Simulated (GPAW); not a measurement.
SiO2:

```
CELL_PARAMETERS angstrom
4.23317 0.00000 0.00000
0.00000 4.23317 0.00000
0.00000 0.00000 2.69349
ATOMIC_POSITIONS crystal
Si 0.00000 0.00000 0.00000
Si 0.50000 0.50000 0.50000
O 0.80684 0.19316 0.50000
O 0.30684 0.30684 0.00000
O 0.19316 0.80684 0.50000
O 0.69316 0.69316 0.00000
```

The cell comes from a database or a generator and needn't be the stable form of this composition.

Base run:

| Property | Result |
| --- | --- |
| Program | GPAW 26.7.0 |
| Functional | PBE |
| Potentials or basis | GPAW PAW data sets (gpaw-data 1.2.1) |
| Cutoff | 800 eV |
| Basis | pw |
| k mesh | 6 × 6 × 10 |
| Occupations | fermi-dirac, width 0.05 eV |
| Spin | no spin polarisation |

Its results: band gap on the k mesh 5.07 eV, direct; pressure 3.6 GPa; largest force 0.092 eV/Å.

Problem. The run is repeated on the same cell with these changes: cutoff from 800 eV to 600 eV; k mesh from 6 × 6 × 10 to 5 × 5 × 8. What comes out?

Solution. Band gap on the k mesh 5.06 eV, direct; pressure -4.1 GPa; largest force 0.089 eV/Å.

Caveats: the cutoff is short for stress and forces, so pressures can be off by a GPa or more (some runs).

A k mesh can miss the band edges.

Run times: of two timed runs behind this (PBE single point; inputs of 6 atoms), the shorter took 43 s of wall time and the longer 69 s, on one thread of Intel Xeon Platinum 8259CL (Skylake/Cascade Lake) or Intel Xeon Platinum 8488C (Sapphire Rapids). The hosts were shared with other jobs.
